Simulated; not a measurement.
**BiO under changes of volume**

One of the cells (21.630 Å³/atom); the others are scaled copies at fixed shape and fractional positions:

```xyz
2
Lattice="1.9999 1.1546 3.1223 -1.9999 1.1546 3.1223 0.0000 -2.3093 3.1223" Properties=species:S:1:pos:R:3 pbc="T T T"
Bi    0.0000    0.0000    0.0681
O     0.0000    0.0000    2.5078
```

The cell comes from a database or a generator and needn't be the stable form of this composition.

| Property | Result |
| --- | --- |
| Program | unnamed code |
| Functional | PBE |
| Potentials or basis | built-in PAW |
| Cutoff | 420 eV (not typed: the program's choice for these potentials) |
| k mesh | 8 × 8 × 8 |
| Occupations | fermi-dirac, width 0.05 eV |
| Spin | no spin polarisation |

| volume (Å³/atom) | energy over the lowest point (meV/atom) | pressure (GPa) | largest force (eV/Å) |
| --- | --- | --- | --- |
| 20.332 | 25.21 | 6.1 | 0.016 |
| 20.765 | 11.58 | 4.0 | 0.005 |
| 21.197 | 3.41 | 2.1 | 0.005 |
| 21.630 | 0.00 | 0.4 | 0.014 |
| 22.063 | 0.95 | -1.1 | 0.022 |
| 22.495 | ? | ? | ? |
| 22.928 | 14.14 | -3.7 | 0.037 |

Q: What does the run at 22.495 Å³/atom give?

A: Energy over the lowest point 5.80 meV/atom; pressure -2.5 GPa; largest force 0.030 eV/Å.

Worked out: A Birch-Murnaghan fit of order 3 (a polynomial in V^(-2/3)) to the other rows has its minimum at 21.75 Å³/atom with B0 = V·E''(V) = 78 GPa and B' = 4.4 at fixed shape and positions, which overstates the stiffness. It gives 5.79 meV/atom at 22.495 Å³/atom, against the run's 5.80, and -dE/dV = -2.5 GPa, against -2.5.

Energies are extrapolated to zero smearing.

Caveats: an odd number of electrons without spin polarisation forces a metal; a magnetic or distorted state may lie lower.

Cost: 7 timed runs behind this (PBE single point; inputs of 2 atoms) took 2.1 to 3 s of wall time each (median 2.3 s), on 2 threads of Arm Neoverse V1. Launch command: `dft run input.yaml --threads 2 --pin off --max-ram 5632MiB --backend cpu --events-out ev --progress --plain --runs-dir out`. The hosts were shared, so the times are rough. The program was a development build.
